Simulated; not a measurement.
The system is CaSb2.

```
CELL_PARAMETERS angstrom
4.69673 0.00000 0.00000
0.00000 4.27080 0.00000
-2.02930 0.00000 8.76930
ATOMIC_POSITIONS crystal
Sb 0.95001 0.75000 0.38303
Sb 0.04999 0.25000 0.61697
Sb 0.19961 0.75000 0.98053
Sb 0.80039 0.25000 0.01947
Ca 0.59071 0.75000 0.71222
Ca 0.40929 0.25000 0.28778
```

The cell is a database's computed one.

Base run:

* Program: an electronic-structure code
* Functional: LDA
* Potentials or basis: built-in PAW
* Cutoff: 420 eV
* Density cutoff: 1680 eV
* k mesh: 6 × 6 × 3
* Occupations: fermi-dirac, width 0.05 eV
* Spin: no spin polarisation

Its results: band gap on the k mesh none (metal or under the smearing width); pressure -3.5 GPa; largest force 0.180 eV/Å.

**Question.** The run is repeated on the same cell with these changes: functional from LDA to BLYP. What comes out?

**Answer.** Band gap on the k mesh none (metal or under the smearing width); pressure 3.2 GPa; largest force 0.303 eV/Å.

BLYP binds less tightly than LDA, so the same cell stands under more pressure.

Caveats: the PAW data sets come from PBE, with cores solved anew for the run's functional, which leaves a small shift of forces and pressure; the potentials were made for another functional, which shifts forces and pressure (some runs).

Not every run made on this cell is shown here.

Wall times with 6 atoms in the input: LDA band structure, 13 s on 2 threads of Intel Xeon 6975P-C (Granite Rapids); BLYP band structure, 24 s on 2 threads of AMD EPYC 7R43 (Zen 3). Launch command: `dft run input.yaml --threads 2 --pin off --max-ram 5632MiB --backend cpu --events-out ev --progress --plain --runs-dir out`. This isn't a like-for-like benchmark. The hosts were shared, and the program was a development build.
